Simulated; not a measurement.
# Band structure of SrCd2Sb2

```yaml
crystal:
  lattice:
    - [4.70900, 0.00000, 0.00000]
    - [-2.35450, 4.07811, 0.00000]
    - [0.00000, 0.00000, 7.82200]
  atoms:
    - { symbol: Sr, position: [0.00000, 0.00000, 0.00000] }
    - { symbol: Cd, position: [0.33333, 0.66667, 0.63080] }
    - { symbol: Cd, position: [0.66667, 0.33333, 0.36920] }
    - { symbol: Sb, position: [0.33333, 0.66667, 0.25080] }
    - { symbol: Sb, position: [0.66667, 0.33333, 0.74920] }
```

Atoms are numbered in the order listed.

The cell is COD entry 7221362, as deposited and not checked against the literature; nothing was relaxed.

Spin–orbit coupling is left out, though it moves levels of the heavy atoms by tenths of an eV or more.

Method: DFT, PBE, all-electron LAPW, scalar-relativistic.

Numerical set-up: a Γ-centred 9×9×5 k mesh, Fermi–Dirac smearing of 0.03 eV, basis error target 1 meV/atom, no spin polarisation.

Points in fractions of the reciprocal vectors of this cell: Γ (0, 0, 0), M (0.5, 0, 0), K (0.333, 0.333, 0), A (0, 0, 0.5), L (0.5, 0, 0.5), H (0.333, 0.333, 0.5). The path joins them by straight lines in the order Γ–M–K–Γ–A–L–H–A–L; legs that retrace an earlier one aren't tabulated. Energies are in eV from the top of the valence band.

Metal or insulator at this level of theory?

An insulator or semiconductor: gap 0.05 eV, indirect from Γ to the line Γ–A (0, 0, 0.5) (so small a gap may close at points that the mesh and path miss).

Tabulate bands 55 to 60, counted from the lowest band of the run, along the path.


```csv
k (1/Å),point,band 55,band 56,band 57,band 58,band 59,band 60
0.00,Γ,-0.27,0.00,0.00,0.23,0.62,1.88
0.19,,-1.22,-0.32,-0.29,0.78,1.28,2.12
0.39,,-1.70,-0.94,-0.84,1.02,1.68,2.52
0.58,,-1.97,-1.63,-1.21,0.65,2.01,2.51
0.77,M,-2.08,-2.08,-1.34,0.49,2.14,2.30
0.88,,-2.39,-2.06,-1.43,0.88,2.20,2.31
0.99,,-2.57,-2.05,-1.63,1.68,2.30,2.32
1.10,,-2.41,-2.08,-1.81,2.18,2.35,2.36
1.22,K,-2.21,-2.21,-1.90,2.08,2.41,2.41
1.44,,-2.68,-1.93,-1.48,1.99,2.57,2.58
1.66,,-2.13,-1.42,-0.79,1.54,2.07,2.56
1.88,,-1.40,-0.58,-0.21,1.01,1.31,2.15
2.10,Γ,-0.27,0.00,0.00,0.23,0.62,1.88
2.21,,-0.59,-0.08,-0.08,0.07,1.04,1.97
2.31,,-1.15,-0.28,-0.28,0.06,1.33,2.37
2.41,,-1.00,-0.52,-0.52,0.08,1.36,2.35
2.51,A,-0.84,-0.70,-0.70,0.10,1.35,2.34
2.70,,-1.26,-1.14,-0.75,0.98,1.79,2.46
2.89,,-1.67,-1.59,-0.89,1.19,1.52,2.19
3.08,,-2.09,-1.25,-1.03,1.11,1.28,1.56
3.28,L,-2.23,-1.09,-1.07,0.98,1.27,1.38
3.39,,-2.32,-1.35,-1.12,1.05,1.48,1.74
3.50,,-2.32,-1.76,-1.26,1.20,1.60,2.31
3.61,,-2.52,-1.82,-1.46,1.40,1.55,3.08
3.72,H,-2.64,-1.66,-1.66,1.51,1.51,3.22
3.94,,-2.21,-1.94,-1.37,1.34,1.55,2.88
4.17,,-1.91,-1.52,-1.41,1.32,1.88,2.52
4.39,,-1.41,-1.09,-0.92,1.17,1.86,2.49
4.61,A,-0.84,-0.70,-0.70,0.10,1.35,2.34
```

Kohn–Sham gaps of semilocal functionals usually fall short of measured ones.

The run behind this (5 atoms in its input) took 95 s (wall time) on 2 threads (processor not recorded). The program was a development build.
